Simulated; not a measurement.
Crystal: NbTe2.

```
Te Nb
1.0
     3.72046    0.00000    0.00000
    -1.86023    3.22202    0.00000
     0.00000    0.00000    7.14827
Te Nb
2 1
Direct
  0.33333 0.66667 0.25437
  0.66667 0.33333 0.74563
  0.00000 0.00000 0.00000
```

Measurements of this composition are mostly on another form, of space group No. 12.

A run of the program on this cell left the log below. Logs are shortened: lines on timing, memory, paths and dates and some standing lists are left out, and cuts for length are marked.

```text
Warning: RAYON_NUM_THREADS=2 ignored (pool sized by the plan → 2); use --threads N
Engine: dft, x86_64-unknown-linux-gnu
Pseudopotentials: kind: paw
Pseudopotential: Te, paw, valence charge 16, recommended cutoff 500 eV (meta_gga), Te.paw
Pseudopotential: Nb, paw, valence charge 13, recommended cutoff 500 eV (meta_gga), Nb.paw
Functional definition: r2SCAN
  parameter k0 = 0.174
  parameter k1 = 0.065
  parameter a1 = 4.9479
  exchange = r2scan_x(k0 = k0, k1 = k1, a1 = a1)
  correlation = r2scan_c
Crystal: 3 atoms, lattice volume = 85.689 Å³
Basis set: ecut = 500 eV, 2187 PW (Γ), exchange–correlation on 120×120×216 points (64 copies of the dense FFT grid, shifted against one another)
Bands: 27, of which v1, the nominal top of the filled ones, is band 23 counted from 1 (22 counted from 0)
Symmetry: 12 space group operations
Space group: P-3m1 (ITA 164), of the structure as read, at distance tolerance 4.4e-5 Å
k-points: 35 of 256
Non-local potential: Te, projectors of the file, l = 0: 2, l = 1: 2, l = 2: 2, l = 3: 2
Non-local potential: Nb, projectors of the file, l = 0: 3, l = 1: 2, l = 2: 2, l = 3: 1
PAW form: soft (Blöchl's): semilocal exchange-correlation on the pseudo side does not see the compensation charge
PAW frozen core: Te, regenerated for the run's functional (the file was generated under x = pbe(κ = 0.804, μ = 0.2195149727645171), c = pbe(β = 0.06672455060314922))
PAW frozen core: Nb, regenerated for the run's functional (the file was generated under x = pbe(κ = 0.804, μ = 0.2195149727645171), c = pbe(β = 0.06672455060314922))
PAW one-centre angular grid: Te, 590 points (default); XC on 160 Gauss nodes
PAW one-centre angular grid: Nb, 590 points (default); XC on 160 Gauss nodes
Initial density: superposition of atomic densities (neutral atoms: chi_scale 0, normalization atom), corrected by the library's trained network
Initial wavefunctions: pseudopotential atomic-orbital guess
Functional: x = r2scan, c = r2scan; τ floored in thin density (d = 2e-4 eV/Å³)
SCF iter   1: F=—  HF=-18554.805230 eV  |F-HF|=—  |Δ(HF+E_count)|=         —  Δρ=8.06e-3  dr2=1.64e-1  dr2_τ=1.79e-2  ethr=1.77e-3  ⟨swp⟩=6.3  Hψ=4131  notcnv=0
[... 81 lines left out ...]
  E_kinetic    = 752.486137
  E_local      = -3645.916632  (includes V_loc(G=0)·N_el)
  E_nonlocal   = -500.743472
  E_hartree    = 2028.029405
  E_xc         = -399.461953
  E_vxc        = -458.639701  (∫ρ·V_xc dr)
  E_paw        = -12463.663013  (= ΣΔE_a)
  E_vpaw       = -891.738009  (= ΣTr[D̂ρ^β])
  E_aug_tail   = -0.000067  (compensation charges beyond the density's cutoff)
  E_vtau       = 28.164509  (kinetic-family band-sum trace: ∫τ·v_τ [+ j·A + Jᵃ·Aᵃ] dr)
  E_ewald      = -4325.896517
  E_core_change = 0.377280  (= ΣΔE_core)
  E_smearing   = -0.020677  (= −TS)
  E_closure    = 0.000000  (closes the sum)
  Σ components = -18554.809507   (vs F -18554.809507, Δ=0.00e0)
--- Forces (eV/Å), atoms counted from 1 ---
  atom   1  Te     0.00000000    -0.00000000    -0.00303978
  atom   2  Te    -0.00000000     0.00000000     0.00303978
  atom   3  Nb    -0.00000000    -0.00000000     0.00000000
  max |Σ_I F_I| component: 1.16e-18 eV/Å
--- Stress (GPa, compression-positive) ---
        0.007489      -0.000000       0.000000
       -0.000000       0.007489       0.000000
        0.000000      -0.000000      -0.010642
  P = ⅓ Tr σ = 0.0014 GPa (0.014 kbar)
--- Band table (eV; the first three rows and the last of 35) ---
  k-point 0: bands = ["-46.5381", "-26.8470", "-26.8470", "-26.8434", "-26.8434", "-26.8037", "-26.8037", "-26.8035", "-26.8035", "-26.7838", "-26.7816", "-21.8583", "-21.8583", "-21.8452", "-2.2971", "-1.0546", "5.1253", "8.4364", "8.4364", "10.0503", "10.4271", "10.8287", "10.8287", "11.7339", "11.7339", "14.4580", "14.4580"]
  k-point 1: bands = ["-46.5381", "-26.8471", "-26.8471", "-26.8433", "-26.8433", "-26.8039", "-26.8039", "-26.8032", "-26.8032", "-26.7835", "-26.7819", "-21.8583", "-21.8583", "-21.8452", "-2.1866", "-1.2387", "5.5817", "8.4498", "8.4498", "8.7885", "10.8259", "10.8259", "11.1179", "11.6509", "11.6509", "14.6043", "14.6043"]
  k-point 2: bands = ["-46.5381", "-26.8473", "-26.8473", "-26.8431", "-26.8431", "-26.8040", "-26.8040", "-26.8030", "-26.8030", "-26.7828", "-26.7826", "-21.8583", "-21.8583", "-21.8452", "-2.0160", "-1.4786", "6.3337", "7.6928", "8.4633", "8.4633", "10.8231", "10.8231", "11.3554", "11.5730", "11.5730", "14.7504", "14.7504"]
  k-point 34: bands = ["-46.5286", "-26.8455", "-26.8385", "-26.8361", "-26.8353", "-26.8089", "-26.8084", "-26.8060", "-26.8036", "-26.7759", "-26.7755", "-21.9665", "-21.9294", "-21.7972", "-0.3225", "-0.1519", "5.8879", "6.3312", "7.0783", "7.4839", "7.9218", "8.3695", "11.2686", "11.9714", "12.3180", "13.8749", "14.9330"]
--- Relaxed structure (5 steps of the walk, 4 accepted, 1 SCFs on fresh bases) ---
  F+E_penalty+E_count = -18554.80950741 eV   max|allowed force component| = 3.040e-3 eV/Å   (the final SCF, on the basis selected at the relaxed cell)
  cell:  # Å, volume = 84.5722 Å³
    - [3.7110877232425357, -2.8794829502297298e-11, 9.318290839024083e-33]
    - [-1.855543861596331, 3.2138962440149874, 1.711075420956005e-32]
    - [1.7903579910855698e-32, 4.829802952695955e-32, 7.09079172877561]
  atoms:
    - { symbol: Te, position: [0.3333333333333333, 0.6666666666666666, 0.25578124365361915] }
    - { symbol: Te, position: [0.6666666666666667, 0.3333333333333333, 0.744218756346381] }
    - { symbol: Nb, position: [9.460450396981361e-34, 2.3702074250209026e-34, 2.635549485807631e-82] }
```

**Question.** What input gives this log?

**Answer.** Relaxation of cell and atoms with r2SCAN, no spin polarisation. The files as run (others can give the same):

input.yaml
```yaml
crystal:
  lattice:
    - [3.7204640793, 0.0, 0.0]
    - [-1.8602320396, 3.2220164065, 0.0]
    - [0.0, 0.0, 7.1482664684]
  atoms:
    - { symbol: Te, position: [0.3333333333, 0.6666666667, 0.25436777] }
    - { symbol: Te, position: [0.6666666667, 0.3333333333, 0.74563223] }
    - { symbol: Nb, position: [0.0, 0.0, 0.0] }
hamiltonian:
  xc: r2scan
  pseudopotentials: { kind: paw }
kpoints:
  mp_grid: { grid: [8, 8, 4] }
scf:
  occupations: { method: fermi_dirac, width: 0.05 }
output:
  forces: true
  stress: true
  eigenvalues: true
relax:
  f_tol: 0.01
  max_steps: 40
  cell: { stress_tol: 0.05 }
```

Potentials or basis: built-in PAW.
Run with:
```bash
$ dft run input.yaml --threads 2 --pin off --max-ram 5632MiB --backend cpu --events-out ev --progress --plain --runs-dir out
```

Caveat: the plane-wave basis is chosen anew once the cell has moved, so the energies of steps on either side of that aren't comparable; the PAW data sets come from PBE, with cores solved anew for the run's functional, which leaves a small shift of forces and pressure.

The r2SCAN cell relaxation behind this (3 atoms in its input) took 20 s on 2 threads of Intel Xeon 6975P-C (Granite Rapids), with a peak memory of 0.69 GiB. The host was shared, so the time is rough. The program was a development build.
